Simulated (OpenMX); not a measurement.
FeSi2 (Linzhiite):

```
Fe Si
1.0
     2.68400    0.00000    0.00000
     0.00000    2.68400    0.00000
     0.00000    0.00000    5.12800
Fe Si
1 2
Cartesian
  0.0000 0.0000 0.0000
  1.3420 1.3420 3.7434
  1.3420 1.3420 1.3846
```

Base run:

- Program: OpenMX 3.8.5
- Functional: PBE
- Potentials or basis: OpenMX 2013 PBE set, Fe6.0H-s3p2d2, Si7.0-s2p2d1, grid cutoff 500 Ry
- k mesh: 7 × 7 × 5
- Occupations: fermi-dirac, width 0.05 eV
- Spin: collinear spin, ferromagnetic start
- Starting moments: [3.0, 0.0, 0.0] μB
- Hubbard terms: Fe U = 6 eV

Its results: band gap on the k mesh none (metal or under the smearing width); net moment 1.99 μB per cell; site moments Fe +2.44; Si -0.23 μB; largest force 2.073 eV/Å.

The run is repeated on the same cell with these changes: hubbard terms from Fe U = 6 eV to Fe U = 0 eV. What comes out?

Band gap on the k mesh none (metal or under the smearing width); net moment 0.13 μB per cell; site moments Fe +0.14; Si -0.01 μB; largest force 0.741 eV/Å.

Caveats: the basis of atomic orbitals isn't converged, which shifts pressures, moduli and gaps; the U is typed as a test and isn't derived for this compound; U acts on the first radial function of the shell alone, so its value doesn't carry over to other programs (some runs); forces of over 1 eV/Å show positions far from the minimum, so gaps and moduli don't describe the material at rest (some runs).

Of two timed runs behind this (PBE+U single point; inputs of 3 atoms), the shorter needed 4.6 min of wall time and the longer 4.8 min, on one thread of Intel Xeon 6975P-C (Granite Rapids). Launch command: `openmx FeSi2.dat -nt 1 > FeSi2.std`. The hosts were shared with other jobs, which can slow a run.
